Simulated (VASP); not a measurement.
Wanted: the native input for a VASP 6.6.1 run.

```
Task                   : single point
Functional             : PBE
Potentials or basis    : VASP PAW PBE potentials, release 64 (Mg, Zn, O)
Cutoff                 : 520 eV
k mesh                 : 12 × 12 × 4
Occupations            : gaussian, width 0.02 eV
Spin                   : no spin polarisation
Dipole correction      : no
Further INCAR settings : ALGO = Fast; EDIFF = 1e-06; NBANDS = 31
```

The structure of MgZn2O3 lies in POSCAR:

```
MgZn2O3
1.0
    3.0525990062      0.0000000000      0.0000000000
   -1.5262995031      2.6436282869      0.0000000000
    0.0000000000      0.0000000000      7.4520430000
Mg Zn O
1 2 3
Direct
    0.0000000000      0.0000000000      0.0000000000
    0.3333333300      0.6666666700      0.6684160000
    0.6666666700      0.3333333300      0.3315840000
    0.3333333300      0.6666666700      0.1607000000
    0.6666666700      0.3333333300      0.8393000000
    0.0000000000      0.0000000000      0.5000000000
```

The cell comes from a database or a generator and needn't be the stable form of this composition.

The cell isn't the ideal one: the database's cell and atoms.

The input as run:

INCAR

```
SYSTEM = MgZn2O3
  PREC = Accurate
  ENCUT = 520
  EDIFF = 1E-6
  ISMEAR = 0
  SIGMA = 0.02
  LREAL = .FALSE.
  LASPH = .TRUE.
  NELM = 100
  ALGO = Fast
  ISIF = 2
  LWAVE = .FALSE.
  LCHARG = .TRUE.
  GGA = PE
  LELF = .TRUE.
  LVHAR = .TRUE.
  NBANDS = 31
```

KPOINTS

```
Automatic mesh
0
G
  12 12 4
  0 0 0
```

Potentials or basis: VASP PAW PBE potentials, release 64 (Mg, Zn, O).

The run is started by

```bash
$ cat potpaw_PBE.64/Mg/POTCAR potpaw_PBE.64/Zn/POTCAR potpaw_PBE.64/O/POTCAR > POTCAR
$ mpirun -np 1 vasp_std > vasp.out
```

Results of the run:

```yaml
Pressure: -0.4 GPa
Largest_force: 0.072 eV/Å
Band_gap_on_the_k_mesh: 1.69 eV, direct
```

Wall time 64 s on 1 thread of Intel(R) Xeon(R) Platinum 8559C (Emerald Rapids), with other jobs on the host, peak memory 0.25 GiB.
